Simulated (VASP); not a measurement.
# What a higher plane-wave cutoff (eV) costs: mode Grüneisen parameters at the zone centre

VASP 6.6.1. In each row only this setting changes. Both runs of a row used the same kind of processor and as many cores (2) on a shared host; rows can differ in both.

| Material | Functional | Atoms | Plane-wave cutoff (eV), loosest | Time (s) | Plane-wave cutoff (eV), tightest | Time (s) | Ratio |
|---|---|---|---|---|---|---|---|
| BN (F-43m) | PBEsol | 2 | 400 | 21 | 720 | 32 | 1.5 |
| ZnS (F-43m) | PBE | 2 | 280 | 25 | 500 | 47 | 1.9 |
| AlAs (F-43m) | LDA | 2 | 240 | 22 | 430 | 55 | 2.5 |
| CdSe (F-43m) | PBE | 2 | 280 | 31 | 500 | 59 | 1.9 |
| RuAl (Pm-3m) | PBE | 2 | 240 | 33 | 430 | 60 | 1.8 |
| BAs (F-43m) | PBEsol | 2 | 320 | 31 | 580 | 69 | 2.2 |
| KI (Fm-3m) | PBEsol | 2 | 260 | 53 | 470 | 74 | 1.4 |
| BP (F-43m) | PBE | 2 | 320 | 35 | 580 | 89 | 2.5 |
| ZnSe (F-43m) | PBE | 2 | 280 | 58 | 500 | 143 | 2.5 |

The tightest run takes 1.4 to 2.5 times as long as the loosest, 1.9 times in the median. These times include fixed costs, such as the start and steps that the setting doesn't touch.

Hardware for the timed runs behind this: 2 MPI ranks of Intel Xeon 6975P-C (Granite Rapids) or Intel Xeon Platinum 8375C (Ice Lake). The machines were shared with other jobs.
